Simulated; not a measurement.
The system is BaTiO3.

```
CELL_PARAMETERS angstrom
4.00600 0.00000 0.00000
0.00000 4.00600 0.00000
0.00000 0.00000 4.00600
ATOMIC_POSITIONS crystal
Ba 0.50000 0.50000 0.50000
Ti 0.00000 0.00000 0.00000
O 0.00000 0.00000 0.50000
O 0.00000 0.50000 0.00000
O 0.50000 0.00000 0.00000
```

Program: an electronic-structure code. Alike in all runs: task band structure; potentials or basis all-electron LAPW, scalar-relativistic; no spin polarisation; cell as given; k mesh 7 × 7 × 7; smearing fermi-dirac 0.05 eV; basis error allowed 0.002 eV/atom.

Problem. Order these runs on this cell by their pressure, lowest first.
A. level PBE; cutoff (eV) 358
B. level LDA; cutoff (eV) 357
C. level PBEsol; cutoff (eV) 358
D. level r2SCAN; cutoff (eV) 358

Solution. B (-9.3 GPa), C (-4.6 GPa), D (-1.6 GPa), A (1.7 GPa).

Run times: 4 timed runs behind this (inputs of 5 atoms) needed 20 to 23 s of wall time each, on 4 threads of Arm Neoverse N1. The hosts were shared, so the times are rough. The program was a development build.
